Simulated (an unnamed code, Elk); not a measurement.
## ScAs: Fourier components of the all-electron density

```
Sc As
1.0
     0.00000    2.74350    2.74350
     2.74350    0.00000    2.74350
     2.74350    2.74350    0.00000
Sc As
1 1
Direct
  0.00000 0.00000 0.00000
  0.50000 0.50000 0.50000
```

Atom numbers follow the list: Sc1, As2.

The cell is COD entry 9008711, as deposited and not checked against the literature; nothing was relaxed. It differs from other determinations.

Theory: DFT, PBE, all-electron APW+lo, Dirac cores, scalar-relativistic bands in Elk 11.2.3 with local patches.

Settings: a Γ-centred 9×9×9 k mesh, Fermi–Dirac smearing of 0.0544 eV, R·Kmax = 8 on the mean sphere radius, lmax = 10, no spin polarisation; the unnamed code's LAPW agrees with Elk's plain run of this crystal in finding no gap (where the two part, Elk's levels and gaps are left out).

|F| is in electrons for the cell listed above (2 atoms), for atoms at rest (no thermal factor, no anomalous dispersion); h k l refer to that cell's reciprocal vectors, one member of each set of equal d and |F|.

```json
{"h k l": "1 0 0", "count": "8", "d (Å)": "3.1679", "sin θ/λ (1/Å)": "0.158", "F modulus (e)": "11.76"}
{"h k l": "1 0 1", "count": "6", "d (Å)": "2.7435", "sin θ/λ (1/Å)": "0.182", "F modulus (e)": "?"}
{"h k l": "1 0 -1", "count": "12", "d (Å)": "1.9399", "sin θ/λ (1/Å)": "0.258", "F modulus (e)": "37.47"}
{"h k l": "2 1 2", "count": "24", "d (Å)": "1.6544", "sin θ/λ (1/Å)": "0.302", "F modulus (e)": "10.14"}
{"h k l": "0 2 0", "count": "8", "d (Å)": "1.5840", "sin θ/λ (1/Å)": "0.316", "F modulus (e)": "34.09"}
{"h k l": "2 0 2", "count": "6", "d (Å)": "1.3718", "sin θ/λ (1/Å)": "0.364", "F modulus (e)": "31.73"}
{"h k l": "1 3 1", "count": "24", "d (Å)": "1.2588", "sin θ/λ (1/Å)": "0.397", "F modulus (e)": "9.46"}
{"h k l": "1 2 3", "count": "24", "d (Å)": "1.2269", "sin θ/λ (1/Å)": "0.408", "F modulus (e)": "29.57"}
{"h k l": "3 3 2", "count": "24", "d (Å)": "1.1200", "sin θ/λ (1/Å)": "0.446", "F modulus (e)": "?"}
{"h k l": "3 0 2", "count": "24", "d (Å)": "1.0560", "sin θ/λ (1/Å)": "0.473", "F modulus (e)": "8.56"}
{"h k l": "3 0 0", "count": "8", "d (Å)": "1.0560", "sin θ/λ (1/Å)": "0.473", "F modulus (e)": "8.63"}
{"h k l": "0 2 -2", "count": "12", "d (Å)": "0.9700", "sin θ/λ (1/Å)": "0.515", "F modulus (e)": "25.05"}
{"h k l": "1 -2 2", "count": "48", "d (Å)": "0.9275", "sin θ/λ (1/Å)": "0.539", "F modulus (e)": "?"}
{"h k l": "0 3 3", "count": "6", "d (Å)": "0.9145", "sin θ/λ (1/Å)": "0.547", "F modulus (e)": "24.00"}
{"h k l": "1 4 1", "count": "24", "d (Å)": "0.9145", "sin θ/λ (1/Å)": "0.547", "F modulus (e)": "23.92"}
{"h k l": "3 4 1", "count": "24", "d (Å)": "0.8676", "sin θ/λ (1/Å)": "0.576", "F modulus (e)": "22.98"}
{"h k l": "3 -1 -1", "count": "24", "d (Å)": "0.8368", "sin θ/λ (1/Å)": "0.598", "F modulus (e)": "6.89"}
{"h k l": "2 -2 -2", "count": "24", "d (Å)": "0.8272", "sin θ/λ (1/Å)": "0.604", "F modulus (e)": "22.08"}
{"h k l": "4 4 4", "count": "8", "d (Å)": "0.7920", "sin θ/λ (1/Å)": "0.631", "F modulus (e)": "21.25"}
{"h k l": "5 3 3", "count": "24", "d (Å)": "0.7683", "sin θ/λ (1/Å)": "0.651", "F modulus (e)": "6.13"}
{"h k l": "4 0 3", "count": "24", "d (Å)": "0.7683", "sin θ/λ (1/Å)": "0.651", "F modulus (e)": "6.09"}
{"h k l": "2 -1 -3", "count": "24", "d (Å)": "0.7609", "sin θ/λ (1/Å)": "0.657", "F modulus (e)": "20.55"}
{"h k l": "5 4 3", "count": "48", "d (Å)": "0.7332", "sin θ/λ (1/Å)": "0.682", "F modulus (e)": "19.89"}
{"h k l": "4 5 4", "count": "24", "d (Å)": "0.7143", "sin θ/λ (1/Å)": "0.700", "F modulus (e)": "5.48"}
{"h k l": "3 -2 2", "count": "48", "d (Å)": "0.7143", "sin θ/λ (1/Å)": "0.700", "F modulus (e)": "5.45"}
{"h k l": "0 4 4", "count": "6", "d (Å)": "0.6859", "sin θ/λ (1/Å)": "0.729", "F modulus (e)": "18.78"}
{"h k l": "5 3 5", "count": "24", "d (Å)": "0.6703", "sin θ/λ (1/Å)": "0.746", "F modulus (e)": "4.90"}
{"h k l": "4 3 -1", "count": "24", "d (Å)": "0.6654", "sin θ/λ (1/Å)": "0.751", "F modulus (e)": "18.26"}
{"h k l": "5 1 0", "count": "24", "d (Å)": "0.6654", "sin θ/λ (1/Å)": "0.751", "F modulus (e)": "18.22"}
{"h k l": "0 3 -3", "count": "12", "d (Å)": "0.6466", "sin θ/λ (1/Å)": "0.773", "F modulus (e)": "17.76"}
```

Task: Fill in the row 3 3 2.

Result: |F| = 27.80 e.

Task: Fill in the row 1 -2 2.

Result: |F| = 7.72 e.

Task: Fill in the row 1 0 1.

Result: |F| = 42.63 e.

Task: What is F(000)?

Result: The number of electrons in the cell, 54.

Wall-clock times with 2 atoms in the input: unnamed code, 23 s on one thread (processor not recorded). Some hosts were shared, so the times are rough. The unnamed code was a development build.
